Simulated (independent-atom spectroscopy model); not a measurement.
# KAlH₂CO₅: photoelectron survey

Material: KAlH₂CO₅, density 2.397 g/cm³ (from a DFT-relaxed cell). Simulated without chemical shifts from Dirac-Slater cross sections, dipole angular factors and TPP-2M paths; analyser transmission is flat. The TPP-2M gap parameter is set to 0, which shortens the paths if the solid is an insulator. Listed are full shells bound by more than 14 eV, with kinetic energy above 150 eV and area above 1 % of the strongest (a doublet is listed only if both partners pass the cuts on binding and kinetic energy, and then whole if its stronger partner passes 1 %); Auger lines and the 2s levels of N, O and F are left out, and shallow levels are bands in real solids.

Conditions: photon energy 1486.7 eV, 60° between source and analyser.

```
binding energy (eV)  assignment  relative intensity
               18.3        K 3p                 3.3
               34.8        K 3s                 2.7
               72.6       Al 2p                 4.7
              117.8       Al 2s                 6.9
              284.2        C 1s                 8.1
              294.6     K 2p3/2                20.5
              297.3     K 2p1/2                10.5
              378.6        K 2s                17.9
              532.0        O 1s               100.0
```

No peak is listed for H: its lines are not excited, lie outside the range or fall under the cut.
